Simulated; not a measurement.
## Does relaxation matter for the field gradients of Ti₄P₃?

Start: a COD entry.

Space group I-43d (No. 220); a = 7.4298 Å.

```csv
site,Wyckoff,site symmetry,x,y,z
Ti,16c,.3.,0.0740,0.0740,0.0740
P,12a,-4..,0.3750,0.0000,0.2500
```

One atom of each set is listed; the run and its k-mesh use a cell of 14 atoms with edges of 6.43, 6.43, 6.43 Å.

Level of theory: DFT, PBE, plane waves and PAW, scalar-relativistic, 420 eV cutoff, Γ-centred 6×6×6 k-points, Fermi–Dirac smearing 0.05 eV.

The largest force at the start is 0.33 eV/Å. Relaxing the ions at fixed cell moves them by 0.063 Å at most (atom 1, Ti) and 0.047 Å rms. End positions:

Ti (0.0691, 0.0691, 0.0691)
P (0.3750, 0.0000, 0.2500)

```
site  moved (Å)                       first shell before                        first shell after  V_zz before (10²¹ V/m²)  η before
  Ti      0.063  6 P at 2.50–2.65 Å; also 3 Ti at 2.84 Å  6 P at 2.46–2.69 Å; also 3 Ti at 2.88 Å                     1.39      0.00
   P      0.000                      8 Ti at 2.50–2.65 Å                      8 Ti at 2.46–2.69 Å                     2.44      0.00
```

Problem. What are V_zz and η after the relaxation?

Solution. 

```json
{"site": "Ti", "V_zz after": "0.98", "η after": "0.00", "change of V_zz": "-0.41"}
{"site": "P", "V_zz after": "3.62", "η after": "0.00", "change of V_zz": "+1.18"}
```

The largest change of V_zz is on P, from 2.44 to 3.62. In per cent, |V_zz| changes by +48 on P (all sites that start above 2).

The run finds no gap above 0.1 eV (a metal, or nearly one), so the gradients can move by 10 % or more with the k-mesh.

Time and hardware: of two timed runs behind this (inputs of 14 atoms), the shorter took 36 s of wall time and the longer 94 s, on one thread of Arm Neoverse V1. Launch command: `dft run input.yaml --threads 1 --pin off --max-ram 2560MiB --backend cpu --events-out ev --progress --plain --runs-dir out`. The hosts were shared, so the times are rough. The program was a development build.
